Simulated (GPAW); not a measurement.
# CdS (Greenockite) (P6_3mc) in GPAW: relaxation of cell and atoms with PBE+D4

Aim: the relaxation of cell and atoms of CdS (Greenockite) with PBE+D4.

Program: GPAW 26.7.0. These are calculated values, not measurements. Logs are shortened: lines on timing, memory, paths and dates and some standing lists are left out, and cuts for length are marked. The log counts tension as positive stress, the text compression.

## (1) The crystal as given

Symmetry: P6_3mc, No. 186, hexagonal system. The conventional cell has a = 4.150 Å, b = 4.150 Å, c = 6.737 Å, α = 90.00°, β = 90.00°, γ = 120.00°. Around Cd (site symmetry 3m) lie 4 S at 2.53 to 2.54 Å. S (site symmetry 3m) is surrounded by 4 Cd at 2.53 to 2.54 Å.

## (2) Relaxation of cell and atoms, PBE+D4

File run.py:

```python
from ase.calculators.mixing import SumCalculator
from ase.filters import FrechetCellFilter
from ase.io import read, write
from ase.optimize import BFGS
from dftd4.ase import DFTD4
from gpaw import GPAW, PW

atoms = read('CdS.xyz')

calc = GPAW(mode=PW(600),
            xc='PBE',
            kpts={'size': (7, 7, 4), 'gamma': True},
            occupations={'name': 'fermi-dirac', 'width': 0.05},
            nbands=31,
            convergence={'density': 1e-05, 'forces': 0.0001},
            maxiter=150,
            txt='gpaw.txt')
atoms.calc = SumCalculator([calc, DFTD4(method='pbe')])
opt = BFGS(FrechetCellFilter(atoms), trajectory='relax.traj', logfile='-')
done = opt.run(fmax=0.05, steps=60)
calc.write('gs.gpw')
write('result.traj', atoms)
print('Converged:', done)
print('Cell:', atoms.cell.cellpar().round(4))
print('Volume:', round(atoms.get_volume(), 4))
print(atoms.get_scaled_positions().round(5))
```

File CdS.xyz:

```xyz
4
Lattice="4.1500000000 0.0000000000 0.0000000000 -2.0750000000 3.5940054257 0.0000000000 0.0000000000 0.0000000000 6.7370000000" Properties=species:S:1:pos:R:3 pbc="T T T"
Cd     2.0750000002      1.1980018084      3.3685000000
Cd    -0.0000000002      2.3960036173      0.0000000000
S      2.0750000002      1.1980018084      5.8948750000
S     -0.0000000002      2.3960036173      2.5263750000
```

Potentials or basis: GPAW PAW data sets (gpaw-data 1.2.1), pw.

Started as:

```bash
$ OMP_NUM_THREADS=1 python run.py
```

gpaw.txt:

```text
__  _  _
 | _ |_)|_||  |
 |__||  | ||/\| - 26.7.0

Input parameters:
  mode=PW(ecut=600.0),
  convergence={'density': 1e-05, 'forces': 0.0001},
  kpts=MonkhorstPack(size=(7, 7, 4), gamma=True),
  maxiter=150,
  nbands=31,
  occupations=Occupations(name='fermi-dirac', width=0.05),
  xc=XC(name='PBE')

Diagonalizing LCAO Hamiltonian
Converting LCAO to pw mode

            S

            Cd
        S

        Cd

Atoms  # Å, Bohr magnetons
|   | symbol |         x |        y |        z |    initial magnetic moments |
|---|--------|-----------|----------|----------|-----------------------------|
| 0 |     Cd |  2.075000 | 1.198002 | 3.368500 | ( 0.0000,  0.0000,  0.0000) |
| 1 |     Cd | -0.000000 | 2.396004 | 0.000000 | ( 0.0000,  0.0000,  0.0000) |
| 2 |      S |  2.075000 | 1.198002 | 5.894875 | ( 0.0000,  0.0000,  0.0000) |
| 3 |      S | -0.000000 | 2.396004 | 2.526375 | ( 0.0000,  0.0000,  0.0000) |

Unit cell  # Å
| periodic |         x |        y |        z |  lengths |     angles |
|----------|-----------|----------|----------|----------|------------|
|      yes |  4.150000 | 0.000000 | 0.000000 | 4.150000 |  90.000000 |
|      yes | -2.075000 | 3.594005 | 0.000000 | 4.150000 |  90.000000 |
|      yes |  0.000000 | 0.000000 | 6.737000 | 6.737000 | 120.000000 |

Number of symmetries: 6
Symmetry operations  # r_c * U_cc + t_c -> r_c
|   | kind |            matrix            |
|---|------|------------------------------|
| 0 |  σ   |  1, 1, 0,  0,-1, 0,  0, 0, 1 |
| 1 |  E   |  1, 0, 0,  0, 1, 0,  0, 0, 1 |
| 2 |  C3  |  0, 1, 0, -1,-1, 0,  0, 0, 1 |
| 3 |  σ   |  0,-1, 0, -1, 0, 0,  0, 0, 1 |
| 4 |  σ   | -1, 0, 0,  1, 1, 0,  0, 0, 1 |
| 5 |  C3  | -1,-1, 0,  1, 0, 0,  0, 0, 1 |
[... 134 lines left out ...]
SCF iterations
|iter     | |      energy | eigst |  dens |force |
|---------|-|-------------|-------|-------|------|
|iter:   1| |  -13.697171 | -0.40 |       |      |
|iter:   2| |  -13.471898 | -2.10 | -1.12 |      |
|iter:   3| |  -12.684048 | -1.37 | -1.16 |      |
|iter:   4| |  -12.679890 | -3.22 | -1.73 |      |
|iter:   5| |  -12.679115c| -3.62 | -2.16 |      |
|iter:   6| |  -12.679220c| -4.97 | -2.86 |      |
|iter:   7| |  -12.679234c| -6.24 | -3.48 |      |
|iter:   8| |  -12.679234c| -7.31 | -4.41 |      |
|iter:   9| |  -12.679233c| -7.55c| -4.68 |      |
|iter:  10| |  -12.679233c| -7.84c| -5.19c|      |
|iter:  11| |  -12.679233c| -8.58c| -5.67c|-3.79 |
|iter:  12| |  -12.679233c| -9.28c| -6.16c|-3.79 |
|iter:  13| |  -12.679233c| -9.39c| -6.39c|-3.98 |
|iter:  14| |  -12.679233c|-10.09c| -6.66c|-4.28c|

Converged in 14 steps
Energy contributions relative to reference atoms: (reference = -326061.476468)

Energy contributions:
  Kinetic:          37.009213
  Coulomb:         -33.546462
  Zero:              0.289813
  External:          0.000000
  Xc:              -16.431797
  Entropy:          -0.000000
  Spinorbit:         0.000000
  ----------------------------
  Free energy:     -12.679234
  Extrapolated:    -12.679233
[... 33 lines left out ...]
Stress tensor  # eV/Ang^3
|         x |         y |         z |
|-----------|-----------|-----------|
| -0.010037 |  0.000000 |  0.000000 |
|  0.000000 | -0.010037 | -0.000000 |
|  0.000000 | -0.000000 | -0.014057 |

Forces  # eV/Ang
|        x |       y |        z |
|----------|---------|----------|
| -0.00000 | 0.00000 | -0.06717 |  # Cd   0
| -0.00000 | 0.00000 | -0.06714 |  # Cd   1
| -0.00000 | 0.00000 |  0.06714 |  # S    2
|  0.00000 | 0.00000 |  0.06714 |  # S    3

Interpolating wave functions to new cell

            S

            Cd
        S

        Cd

Atoms  # Å, Bohr magnetons
|   | symbol |         x |        y |         z |    initial magnetic moments |
|---|--------|-----------|----------|-----------|-----------------------------|
| 0 |     Cd |  2.074345 | 1.197624 |  3.367769 | ( 0.0000,  0.0000,  0.0000) |
| 1 |     Cd | -0.000000 | 2.395247 | -0.000929 | ( 0.0000,  0.0000,  0.0000) |
| 2 |      S |  2.074345 | 1.197624 |  5.896151 | ( 0.0000,  0.0000,  0.0000) |
| 3 |      S | -0.000000 | 2.395247 |  2.527453 | ( 0.0000,  0.0000,  0.0000) |

Unit cell  # Å
| periodic |         x |         y |         z |  lengths |     angles |
|----------|-----------|-----------|-----------|----------|------------|
|      yes |  4.148690 | -0.000000 | -0.000000 | 4.148690 |  90.000000 |
|      yes | -2.074345 |  3.592871 |  0.000000 | 4.148690 |  90.000000 |
|      yes | -0.000000 |  0.000000 |  6.737397 | 6.737397 | 120.000000 |

Number of symmetries: 6
Symmetry operations  # r_c * U_cc + t_c -> r_c
|   | kind |            matrix            |
|---|------|------------------------------|
| 0 |  σ   |  1, 1, 0,  0,-1, 0,  0, 0, 1 |
| 1 |  E   |  1, 0, 0,  0, 1, 0,  0, 0, 1 |
| 2 |  C3  |  0, 1, 0, -1,-1, 0,  0, 0, 1 |
| 3 |  σ   |  0,-1, 0, -1, 0, 0,  0, 0, 1 |
| 4 |  σ   | -1, 0, 0,  1, 1, 0,  0, 0, 1 |
| 5 |  C3  | -1,-1, 0,  1, 0, 0,  0, 0, 1 |
[... 134 lines left out ...]
SCF iterations
|iter     | |      energy | eigst |  dens |force |
|---------|-|-------------|-------|-------|------|
|iter:   1| |  -12.679411 | -2.96 |       |      |
|iter:   2| |  -12.679337 | -4.71 | -2.81 |      |
|iter:   3| |  -12.678937c| -4.80 | -2.86 |      |
|iter:   4| |  -12.678890c| -5.48 | -3.40 |      |
|iter:   5| |  -12.678881c| -5.96 | -3.80 |      |
|iter:   6| |  -12.678881c| -7.36 | -4.43 |      |
|iter:   7| |  -12.678881c| -7.74c| -4.77 |      |
|iter:   8| |  -12.678881c| -8.22c| -5.42c|      |
|iter:   9| |  -12.678881c| -8.84c| -5.88c|-3.58 |
|iter:  10| |  -12.678881c| -9.39c| -6.12c|-3.84 |
|iter:  11| |  -12.678881c| -9.96c| -6.78c|-4.01c|

Converged in 11 steps
Energy contributions relative to reference atoms: (reference = -326061.476468)

Energy contributions:
  Kinetic:          37.079300
  Coulomb:         -33.601948
  Zero:              0.289723
  External:          0.000000
  Xc:              -16.445957
  Entropy:          -0.000000
  Spinorbit:         0.000000
  ----------------------------
  Free energy:     -12.678881
  Extrapolated:    -12.678881
[... 33 lines left out ...]
Stress tensor  # eV/Ang^3
|         x |         y |         z |
|-----------|-----------|-----------|
| -0.010476 | -0.000000 | -0.000000 |
| -0.000000 | -0.010476 | -0.000000 |
| -0.000000 | -0.000000 | -0.013819 |

Forces  # eV/Ang
|        x |        y |        z |
|----------|----------|----------|
|  0.00000 | -0.00000 | -0.05497 |  # Cd   0
| -0.00000 |  0.00000 | -0.05498 |  # Cd   1
| -0.00000 |  0.00000 |  0.05501 |  # S    2
| -0.00000 |  0.00000 |  0.05501 |  # S    3

Diagonalizing LCAO Hamiltonian
Converting LCAO to pw mode

            S

            Cd
        S

        Cd

Atoms  # Å, Bohr magnetons
|   | symbol |         x |        y |         z |    initial magnetic moments |
|---|--------|-----------|----------|-----------|-----------------------------|
| 0 |     Cd |  2.070645 | 1.195487 |  3.363688 | ( 0.0000,  0.0000,  0.0000) |
| 1 |     Cd | -0.000000 | 2.390975 | -0.005798 | ( 0.0000,  0.0000,  0.0000) |
| 2 |      S |  2.070645 | 1.195487 |  5.902399 | ( 0.0000,  0.0000,  0.0000) |
| 3 |      S | -0.000000 | 2.390975 |  2.532914 | ( 0.0000,  0.0000,  0.0000) |

Unit cell  # Å
| periodic |         x |         y |        z |  lengths |     angles |
|----------|-----------|-----------|----------|----------|------------|
|      yes |  4.141290 | -0.000000 | 0.000000 | 4.141290 |  90.000000 |
|      yes | -2.070645 |  3.586462 | 0.000000 | 4.141290 |  90.000000 |
|      yes |  0.000000 |  0.000000 | 6.738970 | 6.738970 | 120.000000 |

Number of symmetries: 2
Symmetry operations  # r_c * U_cc + t_c -> r_c
|   | kind |            matrix            |
|---|------|------------------------------|
| 0 |  E   |  1, 0, 0,  0, 1, 0,  0, 0, 1 |
| 1 |  σ   |  0,-1, 0, -1, 0, 0,  0, 0, 1 |
[... 134 lines left out ...]
SCF iterations
|iter     | |      energy | eigst |  dens |force |
|---------|-|-------------|-------|-------|------|
|iter:   1| |  -13.691423 | -0.40 |       |      |
|iter:   2| |  -13.467000 | -2.10 | -1.12 |      |
|iter:   3| |  -12.680303 | -1.37 | -1.16 |      |
|iter:   4| |  -12.676039 | -3.21 | -1.73 |      |
|iter:   5| |  -12.675252c| -3.62 | -2.16 |      |
|iter:   6| |  -12.675358c| -4.96 | -2.86 |      |
|iter:   7| |  -12.675372c| -6.22 | -3.48 |      |
|iter:   8| |  -12.675372c| -7.17 | -4.31 |      |
|iter:   9| |  -12.675371c| -7.60c| -4.68 |      |
|iter:  10| |  -12.675371c| -7.99c| -5.23c|      |
|iter:  11| |  -12.675371c| -8.69c| -5.74c|-3.75 |
|iter:  12| |  -12.675371c| -9.34c| -6.27c|-3.98 |
|iter:  13| |  -12.675371c| -9.51c| -6.47c|-4.11c|

Converged in 13 steps
Energy contributions relative to reference atoms: (reference = -326061.476468)

Energy contributions:
  Kinetic:          37.503969
  Coulomb:         -33.938096
  Zero:              0.289084
  External:          0.000000
  Xc:              -16.530329
  Entropy:          -0.000000
  Spinorbit:         0.000000
  ----------------------------
  Free energy:     -12.675372
  Extrapolated:    -12.675371
[... 33 lines left out ...]
Stress tensor  # eV/Ang^3
|         x |         y |         z |
|-----------|-----------|-----------|
| -0.012963 |  0.000000 | -0.000000 |
|  0.000000 | -0.012963 |  0.000000 |
| -0.000000 |  0.000000 | -0.012734 |

Forces  # eV/Ang
|        x |        y |        z |
|----------|----------|----------|
|  0.00000 | -0.00000 |  0.00773 |  # Cd   0
| -0.00000 |  0.00000 |  0.00779 |  # Cd   1
|  0.00000 | -0.00000 | -0.00780 |  # S    2
| -0.00000 |  0.00000 | -0.00782 |  # S    3

# Writing to gs.gpw (mode='')
```

It took 1.7 min on 1 thread of AMD EPYC 9R45 (Zen 5), shared host; peak memory 0.46 GiB.

Results:

- Free energy: -13.9183 eV
- Relaxed volume: 25.02 Å³/atom
- Relaxed cell: a = 4.141 Å, b = 4.141 Å, c = 6.739 Å, α = 90.00°, β = 90.00°, γ = 120.00°
- Space group after relaxing (to 0.05 Å): P6_3mc (No. 186)
- Energy gained by relaxing: 0.4 meV/atom
- Ionic steps: 3
- Pressure after relaxing: -0.1 GPa
- Largest force after relaxing: 0.010 eV/Å
- Band gap on the k mesh: 1.19 eV, direct
- Dispersion energy per atom: -0.311 eV

Forces on the atoms (eV/Å):
```
Cd   0.000  0.000  0.010
Cd   0.000  0.000  0.010
S    0.000  0.000 -0.010
S    0.000  0.000 -0.010
```

The path:
```
step  energy change (eV)  largest force (eV/Å)  pressure (GPa)  volume (Å³)
   1              0.0000                0.0651           -0.34       100.48
   2             -0.0004                0.0529           -0.31       100.43
   3             -0.0014                0.0098           -0.11       100.09
```

Final structure:
```
Cd S
1.0
     4.14129    0.00000    0.00000
    -2.07065    3.58646    0.00000
     0.00000    0.00000    6.73897
Cd S
2 2
Direct
  0.66667 0.33333 0.49914
  0.33333 0.66667 0.99914
  0.66667 0.33333 0.87586
  0.33333 0.66667 0.37586
```

Caveat: the real-space grid changes only in steps as the cell moves. Expect the measured gap to be larger: semilocal functionals such as PBE lack the derivative discontinuity.
